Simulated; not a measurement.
# Na2Te under changes of volume

One of the cells (32.605 Å³/atom); the others are scaled copies at fixed shape and fractional positions:

```
Te Na
1.0
     0.00000    3.65700    3.65700
     3.65700    0.00000    3.65700
     3.65700    3.65700    0.00000
Te Na
1 2
Direct
  0.00000 0.00000 0.00000
  0.75000 0.75000 0.75000
  0.25000 0.25000 0.25000
```

```yaml
Program: an electronic-structure code
Functional: PBEsol
Potentials_or_basis: all-electron LAPW, scalar-relativistic
Cutoff: 131 eV (chosen from the basis error)
Basis_error_allowed: 0.002 eV/atom
k_mesh: 6 × 6 × 6
Occupations: fermi-dirac, width 0.05 eV
Spin: no spin polarisation
```

```csv
volume (Å³/atom),energy over the lowest point (meV/atom),pressure (GPa),gap on the mesh (eV)
30.649,?,?,?
31.301,0.26,0.3,2.05
31.953,0.00,-0.1,2.00
32.605,1.39,-0.5,1.95
33.257,4.22,-0.9,1.90
33.909,8.35,-1.2,1.85
34.561,13.68,-1.4,1.81
```

Task: What does the run at 30.649 Å³/atom give?

Result: Energy over the lowest point 2.35 meV/atom; pressure 0.8 GPa; gap on the mesh 2.11 eV.

Worked out: A Birch-Murnaghan fit of order 3 (a polynomial in V^(-2/3)) to the other rows has its minimum at 31.72 Å³/atom with B0 = V·E''(V) = 20 GPa and B' = 4.2. It gives 2.32 meV/atom at 30.649 Å³/atom, against the run's 2.35, and -dE/dV = 0.7 GPa, against 0.8. A straight line through the other rows of the gap, of slope -2.45 eV per unit of ln V (its deformation potential), extrapolates to 2.10 eV, against the run's 2.11.

Energies are extrapolated to zero smearing.

Caveats: spin-orbit coupling is left out, which moves the levels of the heavy elements.

Run times: 7 timed runs behind this (PBEsol single point; inputs of 3 atoms) took 2.2 to 2.4 s of wall time each (median 2.3 s), on 2 threads of Arm Neoverse V1. Launch command: `dft run input.yaml --threads 2 --pin off --max-ram 6144MiB --backend cpu --events-out ev --progress --plain --runs-dir out`. The hosts were shared, and the program was a development build.
